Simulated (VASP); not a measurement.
# MoSe2 in VASP: settings compared

One slab, MoSe2, is run at these levels: PBE+D3(BJ), rev-vdW-DF2; tasks: relaxation of cell and atoms.

Program: VASP 6.6.1. These are calculated values, not measurements. Logs are shortened: lines on timing, memory, paths and dates and some standing lists are left out, and cuts for length are marked.

### Step 1. The slab as given

The cell holds a slab with vacuum, 6 atoms: a = 3.280 Å, b = 3.280 Å, c = 27.675 Å, α = 90.00°, β = 90.00°, γ = 120.00°.

### Step 2. Relaxation of cell and atoms, PBE+D3(BJ)

Contents of INCAR:

```
PREC = Accurate
ENCUT = 600
EDIFF = 1E-7
ISMEAR = 0
SIGMA = 0.03
LREAL = False
LASPH = True
NELM = 80
ALGO = Normal
ISIF = 3
LWAVE = False
LCHARG = False
GGA = PE
IVDW = 12
IBRION = 2
NSW = 90
EDIFFG = -0.005
LATTICE_CONSTRAINTS = .TRUE. .TRUE. .FALSE.
KPAR = 4
```

Contents of KPOINTS:

```
Automatic mesh
0
Gamma
  12 12 1
```

Contents of POSCAR:

```
MoSe2                                   
1.0
    3.2804912699     -0.0000000000      0.0000000000
   -1.6402456349      2.8409887789      0.0000000000
    0.0000000000      0.0000000000     27.6750000000
  Se              Mo            
     4     2
Direct
     0.3333333300000021    0.6666666699999979    0.3241727102985849
     0.3333333300000021    0.6666666699999979    0.4453146808508255
     0.6666666699999979    0.3333333300000021    0.5546853191491743
     0.6666666699999979    0.3333333300000021    0.6758272897014151
     0.6666666699999979    0.3333333300000021    0.3847385789444789
     0.3333333300000021    0.6666666699999979    0.6152614210555208
```

Potentials or basis: VASP PAW PBE potentials, release 64 (Se, Mo_sv).

Launch:

```sh
$ cat potpaw_PBE.64/Se/POTCAR potpaw_PBE.64/Mo_sv/POTCAR > POTCAR
$ mpirun -np 4 vasp_std > vasp.out
```

OUTCAR:

```text
PREC = Accurate
   ENCUT = 600
   EDIFF = 1E-7
   ISMEAR = 0
   LREAL = False
   LASPH = True
   NELM = 80
   ISIF = 3
   GGA = PE
   IVDW = 12
   IBRION = 2
   NSW = 90
   EDIFFG = -0.005
 IVDW          = 12

 ion  position               nearest neighbor table
   1  0.333  0.667  0.324-   5 2.53   5 2.53   5 2.53
   2  0.333  0.667  0.445-   5 2.53   5 2.53   5 2.53
   3  0.667  0.333  0.555-   6 2.53   6 2.53   6 2.53
   4  0.667  0.333  0.676-   6 2.53   6 2.53   6 2.53
   5  0.667  0.333  0.385-   1 2.53   1 2.53   1 2.53   2 2.53   2 2.53   2 2.53
   6  0.333  0.667  0.615-   4 2.53   4 2.53   4 2.53   3 2.53   3 2.53   3 2.53

  LATTYP: Found a hexagonal cell.
 ALAT       =     3.2804912699
 C/A-ratio  =     8.4362364424

  Lattice vectors:

 A1 = (   3.2804912699,   0.0000000000,   0.0000000000)
 A2 = (  -1.6402456349,   2.8409887789,   0.0000000000)
 A3 = (   0.0000000000,   0.0000000000,  27.6750000000)

Analysis of symmetry for initial positions (statically):
=====================================================================
 Subroutine PRICEL returns:
 Original cell was already a primitive cell.

 Routine SETGRP: Setting up the symmetry group for a
 hexagonal supercell.

 Subroutine GETGRP returns: Found 12 space group operations
 (whereof 12 operations were pure point group operations)
 out of a pool of 24 trial point group operations.

The static configuration has the point symmetry D_3d.

Analysis of symmetry for dynamics (positions and initial velocities):
=====================================================================
 Subroutine PRICEL returns:
 Original cell was already a primitive cell.

 Routine SETGRP: Setting up the symmetry group for a
 hexagonal supercell.

 Subroutine GETGRP returns: Found 12 space group operations
 (whereof 12 operations were pure point group operations)
 out of a pool of 24 trial point group operations.

The dynamic configuration has the point symmetry D_3d.

 Subroutine INISYM returns: Found 12 space group operations
 (whereof 12 operations are pure point group operations),
 and found     1 'primitive' translations

----------------------------------------------------------------------------------------

                                     Primitive cell

[... 55 lines left out ...]
  0.000000  0.000000  0.000000      1.000000
  0.083333 -0.000000  0.000000      6.000000
  0.166667  0.000000  0.000000      6.000000
  0.250000 -0.000000  0.000000      6.000000
  0.333333 -0.000000  0.000000      6.000000
  0.416667  0.000000  0.000000      6.000000
[... 11 lines left out ...]
  0.333333  0.250000  0.000000     12.000000
  0.333333  0.333333  0.000000      2.000000
   k-points           NKPTS =     19   k-points in BZ     NKDIM =     19   number of bands    NBANDS=     31
   number of dos      NEDOS =    301   number of ions     NIONS =      6
   total plane-waves  NPLWV = 175616
   dimension x,y,z NGX =    28 NGY =   28 NGZ =  224
   dimension x,y,z NGXF=    56 NGYF=   56 NGZF=  448
   ions per type =               4   2
   NGX,Y,Z   is equivalent  to a cutoff of  14.19, 14.19, 13.46 a.u.
   NGXF,Y,Z  is equivalent  to a cutoff of  28.38, 28.38, 26.91 a.u.
 SYSTEM =  unknown system
   PREC   = accura    normal or accurate (medium, high low for compatibility)
   ISTART =      0    job   : 0-new  1-cont  2-samecut
   ICHARG =      2    charge: 1-file 2-atom 10-const
   ISPIN  =      1    spin polarized calculation?
   LNONCOLLINEAR =      F non collinear calculations
   LSORBIT =      F    spin-orbit coupling
   LASPH  =      T    aspherical Exc in radial PAW
   ENCUT  =  600.0 eV  44.10 Ry    6.64 a.u.   6.55  6.55 55.27*2*pi/ulx,y,z
   NELM   =     80;   NELMIN=  2; NELMDL= -5     # of ELM steps
   EDIFF  = 0.1E-06   stopping-criterion for ELM
   LREAL  =      F    real-space projection
   EDIFFG = -.5E-02   stopping-criterion for IOM
   NSW    =     90    number of steps for IOM
   IBRION =      2    ionic relax: 0-MD 1-quasi-New 2-CG
   NFREE  =      1    steps in history (QN), initial steepest desc. (CG)
   ISIF   =      3    stress and relaxation
   ISYM   =      2    0-nonsym 1-usesym 2-fastsym
   POTIM  = 0.5000    time-step for ionic-motion
   TEBEG  =    0.0;   TEEND  =   0.0 temperature during run
   PSTRESS=    0.0 pullay stress
   NELECT =      52.0000    total number of electrons
   NUPDOWN=      -1.0000    fix difference up-down
   EMIN   =  10.00;   EMAX   =-10.00  energy-range for DOS
   EFERMI =   0.00;   METHOD = LEGACY
   ISMEAR =     0;   SIGMA  =   0.03  broadening in eV -4-tet -1-fermi 0-gaus
   EFERMI_NEDOS =   21; number of points for ismear=-14 and -15
   IALGO  =     38    algorithm
   IMIX   =      4    mixing-type and parameters
     AMIX     =   0.40;   BMIX     =  1.00
     AMIX_MAG =   1.60;   BMIX_MAG =  1.00
  volume/ion in A,a.u.               =      42.99       290.10
  Fermi-wavevector in a.u.,A,eV,Ry     =   0.959940  1.814023 12.537553  0.921484
  Thomas-Fermi vector in A             =   2.089180
   LORBIT       =      0    0 simple, 1 ext, 2 COOP (PROOUT), +10 PAW based schemes
   GGA     = PE    functional components
   LHFCALC =     F    Hartree Fock is set to
   AEXX    =    0.0000 exact exchange contribution
   IVDW    =    12    specifies the selected vdW correction
   LEPSILON=     F    determine dielectric tensor
   LRPA    =     F    only Hartree local field effects (RPA)
 conjugate gradient relaxation of ions
 non-spin polarized calculation
 Gauss-broadening in eV      SIGMA  =   0.03
  energy-cutoff  :      600.00
  volume of cell :      257.93
 maximum number of plane-waves:      8707
 NGX is ok and might be reduce to    28
   NGX = 13   NGY = 13   NGZ =111

--------------------------------------- Ionic step        1  -------------------------------------------

 number of electron      52.0000000 magnetization

 Free energy of the ion-electron system (eV)
  ---------------------------------------------------
  ext. energy  EPLUGINS =         0.00000000
  ---------------------------------------------------
  free energy    TOTEN  =       -39.89014676 eV

  energy without entropy =      -39.89014676  energy(sigma->0) =      -39.89014676

------------------------ aborting loop because EDIFF is reached ----------------------------------------

 Edisp (eV)   -2.46165

 E8    (eV) :    -1.0958
[... 79 lines left out ...]
--------------------------------------- Ionic step        3  -------------------------------------------

 number of electron      52.0000000 magnetization

 Free energy of the ion-electron system (eV)
  ---------------------------------------------------
  ext. energy  EPLUGINS =         0.00000000
  ---------------------------------------------------
  free energy    TOTEN  =       -39.89068690 eV

  energy without entropy =      -39.89068690  energy(sigma->0) =      -39.89068690

 E-fermi :   0.4780     XC(G=0):  -5.3792

 val. band max:        0.2887162211   @ k =   0.0000   0.0000   0.0000
 cond. band min:       1.4045603360   @ k =   0.1667   0.1667   0.0000
 fundamental gap:      1.1158441148
 Fermi energy:         0.4780433799

 k-point     1 :       0.0000    0.0000    0.0000
  band No.  band energies     occupation
      1     -60.7653      2.00000
      2     -60.7653      2.00000
      3     -34.9343      2.00000
      4     -34.9343      2.00000
      5     -34.7370      2.00000
      6     -34.7370      2.00000
[... 672 lines left out ...]
  FREE ENERGIE OF THE ION-ELECTRON SYSTEM (eV)
  ---------------------------------------------------
  free  energy   TOTEN  =       -42.3517971365 eV

  energy  without entropy=      -42.3517971365  energy(sigma->0) =      -42.35179714

 reached required accuracy - stopping structural energy minimisation
```

Run time: 2.1 min. Hardware: 4 MPI ranks of Intel Xeon 6975P-C (Granite Rapids), shared host; peak memory 0.57 GiB.

Results:

- Free energy: -42.3518 eV
- Relaxed volume: 43.00 Å³/atom
- Relaxed cell: a = 3.281 Å, b = 3.281 Å, c = 27.675 Å, α = 90.00°, β = 90.00°, γ = 120.00°
- Space group after relaxing (to 0.05 Å): P-3m1 (No. 164)
- Energy gained by relaxing: 0.0 meV/atom
- Ionic steps: 3
- Band gap on the k mesh: 1.12 eV, indirect (least direct gap 1.51 eV)
- Dispersion energy per atom: -0.410 eV

Forces in eV/Å, atoms in the order of the input:
```
Se   0.000  0.000 -0.002
Se   0.000  0.000  0.000
Se   0.000  0.000  0.000
Se   0.000  0.000  0.002
Mo   0.000  0.000  0.001
Mo   0.000  0.000 -0.001
```

Final structure:
```cif
data_structure
_symmetry_space_group_name_H-M 'P 1'
_symmetry_Int_Tables_number 1
_cell_length_a 3.2808
_cell_length_b 3.2808
_cell_length_c 27.6750
_cell_angle_alpha 90.000
_cell_angle_beta 90.000
_cell_angle_gamma 120.000
_cell_volume 257.98
loop_
_atom_site_label
_atom_site_type_symbol
_atom_site_fract_x
_atom_site_fract_y
_atom_site_fract_z
_atom_site_occupancy
Se1 Se 0.33333 0.66667 0.32417 1
Se2 Se 0.33333 0.66667 0.44532 1
Se3 Se 0.66667 0.33333 0.55468 1
Se4 Se 0.66667 0.33333 0.67583 1
Mo1 Mo 0.66667 0.33333 0.38474 1
Mo2 Mo 0.33333 0.66667 0.61526 1
```

### Step 3. Relaxation of cell and atoms, rev-vdW-DF2

This run uses another cell than the first one, of 43.18 Å³/atom, 1.005 times its volume.

Contents of INCAR:

```
SYSTEM = MoSe2
  PREC = Accurate
  ENCUT = 600
  EDIFF = 1E-6
  ISMEAR = 0
  SIGMA = 0.03
  LREAL = .FALSE.
  LASPH = .TRUE.
  NELM = 80
  ALGO = Normal
  ISIF = 3
  LWAVE = .FALSE.
  LCHARG = .FALSE.
  GGA = MK
  LUSE_VDW = .TRUE.
  AGGAC = 0.0
  PARAM1 = 0.1234
  PARAM2 = 0.711357
  ZAB_VDW = -1.8867
  IBRION = 2
  NSW = 90
  EDIFFG = -0.01
  LATTICE_CONSTRAINTS = .TRUE. .TRUE. .FALSE.
  KPAR = 2
```

Contents of KPOINTS:

```
Automatic mesh
0
G
  12 12 1
  0 0 0
```

Contents of POSCAR:

```
MoSe2
1.0
    3.2880000000      0.0000000000      0.0000000000
   -1.6440000000      2.8474915300      0.0000000000
    0.0000000000      0.0000000000     27.6750000000
Se Mo
4 2
Direct
    0.3333333300      0.6666666700      0.3252032500
    0.3333333300      0.6666666700      0.4417344200
    0.6666666700      0.3333333300      0.5582655800
    0.6666666700      0.3333333300      0.6747967500
    0.6666666700      0.3333333300      0.3834688300
    0.3333333300      0.6666666700      0.6165311700
```

Potentials or basis: VASP PAW PBE potentials, release 64 (Se, Mo_sv).

Launch:

```sh
$ cat potpaw_PBE.64/Se/POTCAR potpaw_PBE.64/Mo_sv/POTCAR > POTCAR
$ mpirun -np 2 vasp_std > vasp.out
```

Wall time 44 min (2 MPI ranks of AMD EPYC 9R45 (Zen 5), shared host); peak memory 1.3 GiB.

Results (log left out):

```yaml
Free_energy: -29.1250 eV
Relaxed_volume: 43.53 Å³/atom
Relaxed_cell: a = 3.301 Å, b = 3.301 Å, c = 27.675 Å, α = 90.00°, β = 90.00°, γ = 120.00°
Space_group_after_relaxing_to_0.05_Å: P-3m1 (No. 164)
Energy_gained_by_relaxing: 27.7 meV/atom
Ionic_steps: 19
Largest_force_after_relaxing: 0.005 eV/Å
Band_gap_on_the_k_mesh: 1.18 eV, indirect (least direct gap 1.47 eV)
```

Forces in eV/Å, atoms in the order of the input:
```
Se   0.000  0.000 -0.002
Se   0.000  0.000  0.001
Se   0.000  0.000 -0.001
Se   0.000  0.000  0.002
Mo   0.000  0.000  0.005
Mo   0.000  0.000 -0.005
```

The path:
```csv
step,energy change (eV),largest force (eV/Å),pressure (GPa),volume (Å³)
1,0.0000,1.2472,3.08,259.11
2,-0.0559,0.3663,-2.23,274.20
3,-0.1332,0.2929,-0.11,267.44
4,-0.1594,0.1338,-0.01,263.84
5,-0.1650,0.0211,0.08,261.23
6,-0.1650,0.0268,0.07,261.35
7,-0.1651,0.0134,0.01,261.51
8,-0.1651,0.0130,0.02,261.50
9,-0.1651,0.0138,0.01,261.43
10,-0.1652,0.0222,0.02,261.23
11,-0.1652,0.0384,0.02,260.82
12,-0.1652,0.0308,0.02,261.02
13,-0.1653,0.0300,0.02,261.02
14,-0.1654,0.0290,0.02,261.03
15,-0.1657,0.0266,0.01,261.06
16,-0.1660,0.0217,0.00,261.12
17,-0.1661,0.0236,-0.02,261.23
18,-0.1657,0.0997,0.04,260.96
19,-0.1662,0.0046,-0.01,261.18
```

Final structure:
```
Se Mo
1.0
     3.30113    0.00000    0.00000
    -1.65057    2.85886    0.00000
     0.00000    0.00000   27.67500
Se Mo
4 2
Direct
  0.33333 0.66667 0.32150
  0.33333 0.66667 0.44268
  0.66667 0.33333 0.55732
  0.66667 0.33333 0.67850
  0.66667 0.33333 0.38203
  0.33333 0.66667 0.61797
```

Levels at points of the mesh, in eV from the valence-band top:
```
           k point  band 22  band 23  band 24  band 25  band 26  band 27  band 28  band 29  band 30  band 31
(0.00, 0.00, 0.00)    -1.30    -1.28    -1.28    -0.65     0.00     2.66     2.66     2.70     2.70     2.86
(0.50, 0.00, 0.00)    -2.04    -0.90    -0.87    -0.86    -0.74     1.72     1.74     2.05     2.21     3.06
```

Caveat: the PAW data sets were made with another functional, which shifts forces and pressure a little. Zero-point motion and thermal expansion aren't in these numbers.

### Step 4. Relaxation of cell and atoms, rev-vdW-DF2

This run uses another cell than the first one, of 43.53 Å³/atom, 1.013 times its volume.

Changes to INCAR since step 3:

```diff
@@ -3,3 +3,3 @@
   ENCUT = 600
-  EDIFF = 1E-6
+  EDIFF = 1E-7
   ISMEAR = 0
@@ -21,3 +21,3 @@
   NSW = 90
-  EDIFFG = -0.01
+  EDIFFG = -0.005
   LATTICE_CONSTRAINTS = .TRUE. .TRUE. .FALSE.
```

KPOINTS is that of step 3.

Contents of POSCAR:

```
MoSe2                                   
1.0
    3.3011315584     -0.0000000000      0.0000000000
   -1.6505657792      2.8588637932      0.0000000000
    0.0000000000      0.0000000000     27.6750000000
  Se              Mo            
     4     2
Direct
     0.3333333300000021    0.6666666699999979    0.3214972848425276
     0.3333333300000021    0.6666666699999979    0.4426788087575938
     0.6666666699999979    0.3333333300000021    0.5573211912424063
     0.6666666699999979    0.3333333300000021    0.6785027151574725
     0.6666666699999979    0.3333333300000021    0.3820286135091822
     0.3333333300000021    0.6666666699999979    0.6179713864908178
```

Launch:

```sh
$ cat potpaw_PBE.64/Se/POTCAR potpaw_PBE.64/Mo_sv/POTCAR > POTCAR
$ mpirun -np 2 vasp_std > vasp.out
```

It took 6.2 min on 2 MPI ranks of AMD EPYC 9R45 (Zen 5), shared host; peak memory 1.3 GiB.

Results (log left out):

```
Free energy                  : -29.1252 eV
Largest force after relaxing : 0.004 eV/Å
Band gap on the k mesh       : 1.18 eV, indirect (least direct gap 1.47 eV)
```

Forces on the atoms (eV/Å):
```
Se   0.000  0.000 -0.002
Se   0.000  0.000  0.001
Se   0.000  0.000 -0.001
Se   0.000  0.000  0.002
Mo   0.000  0.000  0.004
Mo   0.000  0.000 -0.004
```

Final structure:
```xyz
6
Lattice="3.3011 0.0000 0.0000 -1.6506 2.8589 0.0000 0.0000 0.0000 27.6750" Properties=species:S:1:pos:R:3 pbc="T T T"
Se    0.0000    1.9059    8.8974
Se    0.0000    1.9059   12.2511
Se    1.6506    0.9530   15.4239
Se    1.6506    0.9530   18.7776
Mo    1.6506    0.9530   10.5726
Mo    0.0000    1.9059   17.1024
```

Levels at points of the mesh, in eV from the valence-band top:
```tsv
k point	band 22	band 23	band 24	band 25	band 26	band 27	band 28	band 29	band 30	band 31
(0.00, 0.00, 0.00)	-1.30	-1.28	-1.28	-0.65	0.00	2.66	2.66	2.70	2.70	2.86
(0.50, 0.00, 0.00)	-2.04	-0.90	-0.87	-0.86	-0.74	1.72	1.74	2.05	2.21	3.06
```

Caveat: the relaxation stopped at its first step, so nothing moved; the PAW data sets were made with another functional, which shifts forces and pressure a little.
